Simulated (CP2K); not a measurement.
GaAs under changes of volume

One of the cells (22.590 Å³/atom); the others are scaled copies at fixed shape and fractional positions:

```xyz
2
Lattice="3.9978 0.0000 0.0000 1.9989 3.4622 0.0000 1.9989 1.1541 3.2642" Properties=species:S:1:pos:R:3 pbc="T T T"
As    5.9967    3.4622    2.4481
Ga    0.0000    0.0000    0.0000
```

- Program: CP2K 2026.2
- Functional: PBE
- Potentials or basis: POTENTIAL_UZH As GTH-PBE-q5, Ga GTH-PBE-q13; TZVP-MOLOPT-PBE-GTH basis
- Density cutoff: 6123 eV
- k mesh: 8 × 8 × 8
- Occupations: fermi-dirac, width 0.05 eV
- Spin: no spin polarisation

```tsv
volume (Å³/atom)	energy over the lowest point (meV/atom)	pressure (GPa)	gap on the mesh (eV)
21.234	69.60	9.5	0.95
21.686	45.84	7.4	0.79
22.138	27.53	5.6	0.63
22.590	14.12	4.0	0.48
23.041	?	?	?
23.493	0.00	1.2	0.19
```

Question: What does the run at 23.041 Å³/atom give?

Answer: Energy over the lowest point 5.10 meV/atom; pressure 2.5 GPa; gap on the mesh 0.33 eV.

Worked out: A Birch-Murnaghan fit of order 3 (a polynomial in V^(-2/3)) to the other rows has its minimum at 23.93 Å³/atom, just outside them, with B0 = V·E''(V) = 60 GPa and B' = 4.7. It gives 5.10 meV/atom at 23.041 Å³/atom, against the run's 5.10, and -dE/dV = 2.5 GPa, against 2.5. A straight line through the other rows of the gap, of slope -7.52 eV per unit of ln V (its deformation potential), gives 0.33 eV, against the run's 0.33.

Energies are extrapolated to zero smearing.

Caveats: the basis of atomic orbitals isn't converged, which shifts pressures, moduli and gaps; the run breaks the cell's symmetry a little (some runs).

A mesh can miss the band edges. Spin-orbit coupling on As, Ga is left out.

Run times: 6 timed runs behind this (PBE single point; inputs of 2 atoms) took 31 to 44 s of wall time each (median 34 s), on one thread of Arm Neoverse V1. Launch command: `OMP_NUM_THREADS=1 cp2k.psmp -i gaas_eos.inp -o gaas_eos.out`. The hosts were shared with other jobs.
